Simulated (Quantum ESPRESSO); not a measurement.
A calculation with Quantum ESPRESSO 7.5 of MoPt (native input, structure typed inline):

pw.in

```
&CONTROL
  calculation = 'scf'
  prefix = 'pwscf'
  outdir = './tmp'
  pseudo_dir = './pseudo'
  tprnfor = .true.
  tstress = .true.
  disk_io = 'nowf'
/
&SYSTEM
  ibrav = 0
  nat = 2
  ntyp = 2
  ecutwfc = 60
  ecutrho = 440
  nbnd = 22
  occupations = 'smearing'
  smearing = 'fd'
  degauss = 0.00367493
/
&ELECTRONS
  conv_thr = 4d-10
  electron_maxstep = 120
  mixing_beta = 0.5
/
ATOMIC_SPECIES
Pt   195.0840 pt_pbe_v1.4.uspp.F.UPF
Mo    95.9500 Mo_ONCV_PBE-1.0.oncvpsp.upf
CELL_PARAMETERS angstrom
   2.8214747274    0.0000000000    0.0000000000
  -1.4107373637    2.4434687900    0.0000000000
   0.0000000000    0.0000000000    4.5270880000
ATOMIC_POSITIONS crystal
Pt     0.3333333333    0.6666666667    0.5000000000
Mo     0.6666666667    0.3333333333    0.0000000000
K_POINTS automatic
11 11 6 0 0 0
```

Potentials or basis: SSSP 1.3 efficiency PBE.

Launch:

```sh
$ OMP_NUM_THREADS=1 pw.x -in pw.in > pw.out
```

The cell comes from a database or a generator and needn't be the stable form of this composition.

Q: Write the same calculation in another form: ASE script, structure from a POSCAR.

A: As run:

The input run.py:

```python
import numpy as np
from ase.calculators.espresso import Espresso, EspressoProfile
from ase.io import read

atoms = read('POSCAR')

input_data = {
    'control': {'calculation': 'scf', 'prefix': 'pwscf', 'outdir': './tmp', 'tprnfor': True, 'tstress': True, 'disk_io': 'nowf'},
    'system': {'ecutwfc': 60.0, 'ecutrho': 440.0, 'nbnd': 22, 'occupations': 'smearing', 'smearing': 'fd', 'degauss': 0.00367493},
    'electrons': {'conv_thr': 4e-10, 'electron_maxstep': 120, 'mixing_beta': 0.5},
}
pseudopotentials = {'Pt': 'pt_pbe_v1.4.uspp.F.UPF', 'Mo': 'Mo_ONCV_PBE-1.0.oncvpsp.upf'}
profile = EspressoProfile(command='pw.x', pseudo_dir='pseudo')
dft = Espresso(profile=profile, input_data=input_data, pseudopotentials=pseudopotentials, kpts=(11, 11, 6), koffset=(0, 0, 0))
atoms.calc = dft

print(f'energy {atoms.get_potential_energy():.8f} eV')
print('forces (eV/A)')
print(np.round(atoms.get_forces(), 6))
print('stress (eV/A^3, Voigt)')
print(np.round(atoms.get_stress(), 8))
print(f'Fermi level {dft.get_fermi_level():.4f} eV')
```

POSCAR

```
MoPt
1.0
    2.8214747274      0.0000000000      0.0000000000
   -1.4107373637      2.4434687900      0.0000000000
    0.0000000000      0.0000000000      4.5270880000
Pt Mo
1 1
Direct
    0.3333333333      0.6666666667      0.5000000000
    0.6666666667      0.3333333333      0.0000000000
```

Potentials or basis: SSSP 1.3 efficiency PBE.

Run with:

```sh
$ OMP_NUM_THREADS=1 python run.py
```

Both were run:

|  | native input, structure typed inline | ASE script, structure from a POSCAR |
| --- | --- | --- |
| Pressure | -2.4 GPa | -2.4 GPa |
| Band gap on the k mesh | none (metal or under the smearing width) | none (metal or under the smearing width) |

Keys that steer only the numerical path or the files written may differ.

Timing: of two timed runs behind this (PBE single point; inputs of 2 atoms), the shorter needed 49 s of wall time and the longer 50 s, on one thread of Arm Neoverse V1. The hosts were shared with other jobs.
